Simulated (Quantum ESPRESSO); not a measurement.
NbRu:

```xyz
2
Lattice="2.3289 -1.6371 0.0000 2.3289 1.6371 0.0000 -0.0145 0.0000 4.2371" Properties=species:S:1:pos:R:3 pbc="T T T"
Nb    0.0173   -0.0182    4.2030
Ru    2.2899    0.0182    2.1526
```

The cell comes from a database or a generator and needn't be the stable form of this composition.

| Item | Value |
| --- | --- |
| Program | Quantum ESPRESSO 7.5 |
| Task | relaxation of the atoms |
| Functional | PBEsol |
| Potentials or basis | PseudoDojo 0.4.1 SR LDA standard |
| Cutoff | 1197 eV |
| Density cutoff | 4789 eV |
| k mesh | 6 × 6 × 3 |
| Occupations | methfessel-paxton, width 0.2 eV |
| Spin | no spin polarisation |

At the start: volume 16.15 Å³/atom.

Question: Where does the relaxation end?

Answer: Over 13 steps the energy falls by 13.6 meV/atom; space group Cmmm (No. 65, to 0.05 Å).

Step by step:
| step | energy change (eV) | largest force (eV/Å) |
| --- | --- | --- |
| 1 | 0.0000 | 0.6249 |
| 2 | -0.0134 | 0.4209 |
| 3 | -0.0223 | 0.2157 |
| 4 | -0.0257 | 0.1013 |
| 5 | -0.0261 | 0.0892 |
| 6 | -0.0265 | 0.0684 |
| 7 | -0.0270 | 0.0342 |
| 8 | -0.0271 | 0.0172 |
| 9 | -0.0271 | 0.0168 |
| 10 | -0.0271 | 0.0162 |
| 11 | -0.0271 | 0.0151 |
| 12 | -0.0272 | 0.0131 |
| 13 | -0.0272 | 0.0099 |

Final structure:
```
Nb Ru
1.0
     2.32893   -1.63712    0.00000
     2.32893    1.63712    0.00000
    -0.01449    0.00000    4.23709
Nb Ru
1 1
Direct
  0.00149 0.99825 0.99995
  0.49851 0.50175 0.50005
```

Caveat: the k mesh is coarse (spacing up to 0.49 Å⁻¹), so the values aren't converged; the potentials were made for another functional, which shifts forces and pressure.

Run time: the PBEsol relaxation behind this (2 atoms in its input) needed 11 min on one thread of Intel Xeon Platinum 8259CL (Skylake/Cascade Lake). Launch command: `OMP_NUM_THREADS=1 pw.x -in pw.in > pw.out`. The host was shared, so the time is rough.
